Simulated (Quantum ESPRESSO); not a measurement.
Here is a Quantum ESPRESSO 7.5 calculation.

pw.in

```
&CONTROL
  calculation = 'scf'
  prefix = 'pwscf'
  outdir = './tmp'
  pseudo_dir = './pseudo'
  tprnfor = .true.
  disk_io = 'low'
  tefield = .true.
  dipfield = .true.
/
&SYSTEM
  ibrav = 0
  celldm(1) = 8
  nat = 6
  ntyp = 2
  ecutwfc = 88
  nbnd = 58
  occupations = 'smearing'
  smearing = 'fd'
  degauss = 0.00367493
  edir = 3
  emaxpos = 0.9796
  eopreg = 0.0408
  eamp = 0
/
&ELECTRONS
  conv_thr = 6d-09
  electron_maxstep = 150
  mixing_beta = 0.3
  mixing_mode = 'local-TF'
/
ATOMIC_SPECIES
Rh   102.9055 Rh.upf
Nb    92.9064 Nb.upf
CELL_PARAMETERS alat
  0.6713252057733   0.0000000000000   0.0000000000000
  0.0000000000000   0.6713252057733   0.0000000000000
  0.0000000000000   0.0000000000000   5.7926011113919
ATOMIC_POSITIONS crystal
Rh     0.5000000000    0.5000000000    0.3058415741
Nb     0.0000000000    0.0000000000    0.3835049444
Rh     0.5000000000    0.5000000000    0.4611683148
Nb     0.0000000000    0.0000000000    0.5388316852
Rh     0.5000000000    0.5000000000    0.6164950556
Nb     0.0000000000    0.0000000000    0.6941584259
K_POINTS automatic
9 9 1 0 0 0
```

The input pp_density.in:

```
&INPUTPP
  prefix = 'pwscf'
  outdir = './tmp'
  filplot = 'density.dat'
  plot_num = 0
/
&PLOT
  nfile = 1
  filepp(1) = 'density.dat'
  iflag = 3
  output_format = 6
  fileout = 'density.cube'
/
```

pp_potential.in

```
&INPUTPP
  prefix = 'pwscf'
  outdir = './tmp'
  filplot = 'potential.dat'
  plot_num = 11
/
&PLOT
  nfile = 1
  filepp(1) = 'potential.dat'
  iflag = 3
  output_format = 6
  fileout = 'potential.cube'
/
```

The input pp_elf.in:

```
&INPUTPP
  prefix = 'pwscf'
  outdir = './tmp'
  filplot = 'elf.dat'
  plot_num = 8
/
&PLOT
  nfile = 1
  filepp(1) = 'elf.dat'
  iflag = 3
  output_format = 6
  fileout = 'elf.cube'
/
```

Potentials or basis: PseudoDojo 0.4.1 SR PBE standard.

Command:

```sh
$ OMP_NUM_THREADS=1 mpirun -n 2 pw.x -nk 2 -in pw.in > pw.out
$ OMP_NUM_THREADS=1 mpirun -n 1 pp.x -in pp_density.in > pp_density.out
$ OMP_NUM_THREADS=1 mpirun -n 1 pp.x -in pp_potential.in > pp_potential.out
$ OMP_NUM_THREADS=1 mpirun -n 1 pp.x -in pp_elf.in > pp_elf.out
```

Problem. Predict the dipole across the slab.

Solution. -0.04 D.

Problem. Predict the work function of the upper face.

Solution. 4.64 eV.

Problem. Predict the band gap on the k mesh.

Solution. None (metal or under the smearing width).

Problem. Predict the work function of the lower face.

Solution. 4.46 eV.

Forces on the atoms (eV/Å):
```
Rh   0.000  0.000  0.660
Nb   0.000  0.000 -1.026
Rh   0.000  0.000 -0.052
Nb   0.000  0.000  0.014
Rh   0.000  0.000  0.321
Nb   0.000  0.000  0.083
```

Timing: the Quantum ESPRESSO run behind this needed 19 min of wall time on 2 MPI ranks of Intel Xeon at 2.7 GHz. The host was shared with other jobs, which can slow a run.
